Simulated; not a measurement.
Run this with the DFT code, driven from Python and show what comes out.

Script `deck_mncoge.py`:
```python
# -*- coding: utf-8 -*-
'''Single point of MnCoGe through the engine session.'''

import warnings

import dft as az
import pandas as pd


def main():
    warnings.simplefilter('ignore', az.DeckWarning)

    settings = {
        'crystal': {
            'lattice': [[4.09114, 0.0, 0.0], [-2.04557, 3.543031, 0.0], [0.0, 0.0, 5.143882]],
            'atoms': [
                {'symbol': 'Mn', 'position': [0.0, 0.0, 0.0], 'spin': 5.2},
                {'symbol': 'Mn', 'position': [0.0, 0.0, 0.5], 'spin': 5.2},
                {'symbol': 'Co', 'position': [0.333333, 0.666667, 0.75], 'spin': 3.2},
                {'symbol': 'Co', 'position': [0.666667, 0.333333, 0.25], 'spin': 3.2},
                {'symbol': 'Ge', 'position': [0.666667, 0.333333, 0.75]},
                {'symbol': 'Ge', 'position': [0.333333, 0.666667, 0.25]},
            ],
        },
        'magnetization': {'spin_polarized': True},
        'kpoints': {'mp_grid': {'kspacing': 0.3}},
        'hamiltonian': {'xc': 'pbe'},
        'scf': {'occupations': {'method': 'cold', 'width': 0.05}},
        'output': {'forces': True, 'stress': True},
    }

    outcome = az.Session.from_dict(settings).plan(threads=1).execute()
    report = outcome.report

    print('%-22s %14.5f eV' % ('F = E - TS', report['free_energy_ev']))
    print('%-22s %14.5f eV' % ('E', report['internal_energy_ev']))
    print('%-22s %14.5f eV' % ('Harris-Foulkes', report['harris_foulkes_ev']))
    print('%-22s %14.5f eV' % ('Fermi level', report['fermi_energy_ev']))

    # forces in eV per angstrom
    table = pd.DataFrame(report['forces_ev_ang'], columns=['fx', 'fy', 'fz'])
    table.insert(0, 'atom', [site['symbol'] for site in report['lattice']['sites']])
    print(table.round(4).to_string())

    print('site moments (muB):', [round(m, 2) for m in report['site_moments_mub']])
    print('electrons up, down:', [round(n, 3) for n in report['spin_occupation_sums']])


if __name__ == '__main__':
    main()
```

```console
$ python deck_mncoge.py
RunWarning: an SCF from ferrimagnetic starting moments (-5.20, 5.20, 3.20, 3.20, 0.00, 0.00 Bohr magnetons, atom by atom) was not made, by what the run has read of turns of its moments that order reads lower: the deck asks for what bars it, or types moments that do (magnetization.spin_polarized, in the input reference, names some of the keys), or the run goes by scf.lower_state_search: light, the default, which as a rule tries one only behind a close that has lost an order of both signs, or on [...]
F = E - TS               -26640.95473 eV
E                        -26640.95576 eV
Harris-Foulkes           -26640.95473 eV
Fermi level                  17.27779 eV
  atom   fx   fy   fz
0   Mn -0.0 -0.0  0.0
1   Mn -0.0 -0.0 -0.0
2   Co -0.0 -0.0  0.0
3   Co  0.0  0.0 -0.0
4   Ge  0.0  0.0  0.0
5   Ge -0.0 -0.0 -0.0
site moments (muB): [2.72, 2.72, 0.49, 0.49, -0.06, -0.06]
electrons up, down: [49.178, 42.822]
```
(Warnings from the package without file and line, shortened.)

What to keep in mind:
- Total energies depend on the potentials; only differences at equal settings carry meaning. A total without «per atom» is that of the cell as typed.
- Other magnetic orders than the one started from may lie lower.
- Under cold or Methfessel-Paxton smearing the entropy term is a generalised one and can be negative.
- For a metal this k-point mesh is coarse: on a finer one energies can move by several to tens of meV an atom and pressures by half a GPa or more, differences at one mesh by less.
- An absolute Fermi energy rests on an arbitrary zero of the periodic potential and has no direct meaning.
- The structure comes from a database of computed cells and needn't be a stable or known phase.
- The script silences the warnings on its input, which a real study should read.
- The whole script took 25 s on 1 thread of Arm Neoverse V2, on a shared host, peak memory 0.67 GiB.

(A comment or docstring line of the script was reworded after the run, the code is as it ran; lines on the test bed's own set-up are left out of the output.)
